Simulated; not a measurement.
Computed with DFT PBE, scalar-relativistic, plane waves, PAW. Settings: cutoff 420 eV, Γ-centred meshes spaced at most about 0.3 Å⁻¹, and about 0.25 Å⁻¹ or finer for metals (2π included), Gaussian smearing. No spin polarisation in the final relaxations.

Temperature and zero-point effects are left out. Lower structures may exist.

Problem. Order these relaxed structures of TaGe2 by energy, lowest first, with the energy over the lowest of them.
A. Space group P6_222 (No. 180), hexagonal, a = 5.008 Å, c = 6.799 Å. Ta has 4 Ge at 2.69 Å, 6 Ge at 2.88–2.91 Å and 4 Ta at 3.38 Å; around Ge lie 2 Ge at 2.68 Å, 2 Ta at 2.69 Å, 3 Ge at 2.85–2.91 Å, 3 Ta at 2.88–2.91 Å and 4 Ge at 3.35–3.40 Å.
B. Space group P6/mmm (No. 191), hexagonal, a = 4.862 Å, c = 2.702 Å. Ta is surrounded by 2 Ta at 2.70 Å and 6 Ge at 2.81 Å; Ge is surrounded by 5 Ge at 2.70–2.81 Å and 3 Ta at 2.81 Å.
C. Space group R3m (No. 160), trigonal, a = 3.546 Å, c = 15.135 Å. Ta has 6 Ge at 2.61–2.76 Å and 1 Ge at 3.20 Å; Ge on its first site has 3 Ge at 2.58 Å and 3 Ta at 2.76 Å; Ge on its second site is surrounded by 3 Ge at 2.58 Å and 3 Ta at 2.61 Å.

Solution. A (0 meV/atom), C (529 meV/atom), B (602 meV/atom). Forms: A P6_222; C R3m; B P6/mmm. Counting Ge atoms around Ta (those within 1.25 times the shortest such distance or 1.15 times the sum of covalent radii; a plus sign parts nearer from farther groups): A has Ta 10; C has Ta 6+1; B has Ta 6. C holds Ge–Ge nets (shortest 2.58 Å) (bonds between like non-metal atoms; other contacts aren't counted).

Spin–orbit coupling, which can matter for Ta, is left out. The P6_222 cell at 16.4 Å³/atom was relaxed from a cell as deposited in COD. Cells relaxed within their symmetry can be saddle points. Some structure types and database cells were kept out of the candidates from the start, so a known form may be missing.

Timing: 3 of the runs behind this (PBE cell relaxation; inputs of 3 to 9 atoms) took 61 s to 5.3 min of wall time each, on one thread of Intel Xeon Platinum 8259CL (Skylake/Cascade Lake). Launch command: `dft run input.yaml --threads 1 --pin off --max-ram 2560MiB --backend cpu --events-out ev --progress --plain --runs-dir out`. The hosts were shared, and the program was a development build.
